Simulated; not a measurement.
NaFeAs

The computed numbers are results of PBE, scalar-relativistic (collinear spin) in a plane-wave PAW code at 420 eV, 8×8×4 k-mesh, Gaussian smearing of 0.05 eV; PAW files: the program's generated set soft_2.

```
CELL_PARAMETERS angstrom
3.95030 0.00000 0.00000
0.00000 3.95030 0.00000
0.00000 0.00000 6.99345
ATOMIC_POSITIONS crystal
As 0.50000 0.00000 0.19264
As 0.00000 0.50000 0.80736
Fe 0.00000 0.00000 0.00000
Fe 0.50000 0.50000 0.00000
Na 0.00000 0.50000 0.34896
Na 0.50000 0.00000 0.65104
```

The chain of runs began from a structure of the Materials Project database, expanded in volume; all values here are this work's own. Such entries can be computed or ordered models and not known phases.

Magnetic state: antiferromagnetic, site spin moments Fe 1.77, -1.77 μB.

Cell and atoms are those of this level's equilibrium.

Path: Γ–X–M–Γ–Z–R–A–Z | X–R | M–A, with Γ = (0.000, 0.000, 0.000), X = (0.000, 0.500, 0.000), M = (0.500, 0.500, 0.000), Z = (0.000, 0.000, 0.500), R = (0.000, 0.500, 0.500), A = (0.500, 0.500, 0.500) in reciprocal vectors of the calculation's cell.

Bands as a text map, energy in eV from the Fermi level (dashes), each leg drawn with the same width, + spin up, o spin down, # both:
```
  2.86 |#  #        #####   ##   #      # #  ##       #        #   ##      
  2.57 | ####                 ##########    ##      #    #      ##         
  2.29 |     #              #        #  ####         #  #        ##        
  2.00 |      ##               #          ##          ### #########        
  1.71 |      ###          #  #       #   ####       #    #########        
  1.43 |#### #   #        ####         # ######     #  #         ##        
  1.14 |  # #    ###     ###  #         #####  #####           ####    ####
  0.86 |  #####   ##########   #      ###    #  ########     ###   ########
  0.57 |##   ######     ##  ########## #     ##     # #######              
  0.29 |           ######         #####       ###  # #  ##         ##      
  0.00 |#######-######-#----##############----############-----------######
 -0.29 |####   #     ###########     ###  ####          # #############    
 -0.57 |  ###             ##   ###    # #              #                   
 -0.86 |   #########     ###      ##############    ###############        
 -1.14 |    ######  ## ####       #####  ####   #  # ##############        
 -1.43 |##### ####### # ##########     ## #############   #################
 -1.71 |     ############                ############     #################
 -2.00 |   ##      ######              ##      ######              ########
 -2.29 |###          ##################              #####         ####    
 -2.57 |###         ## ################       ############             ####
 -2.86 |  #####  ######     #         ######## ##   #          ########    
 -3.14 |   #################           ########  ##### #  #################
 -3.43 |#####   ###     ## #########################  ####  #######      ##
 -3.71 |  ##  ##         ###           ##           # ##  ##               
 -4.00 |######            ######                     #                     
 -4.29 |    #            #      ########             #####                 
 -4.57 |   ###           ##        ######             ####                 
 -4.86 | ##   ######    #  ##  ####      ##  ###    ##    ######           
        Γ      X      M      Γ      Z      R      A      ZX       RM      A
```

Problem. By these bands, is it a metal or an insulator, and if it has a gap, where are the band edges on this path?

Solution. A metal: bands cross the Fermi level.

The run wasn't fully tested for a lower electronic state. Site moments are of spin, integrated over atomic spheres.

Run time: the run behind this (6 atoms in its input, 2 SCF iterations) took 1.7 min of wall time on 4 threads of Arm Neoverse V2, with a peak memory of 1.3 GiB. Command: `dft run input.yaml --threads 4 --pin off --max-ram 7168MiB --backend cpu --events-out ev --progress --plain --runs-dir out`. The host was shared with other jobs. The program was a development build.
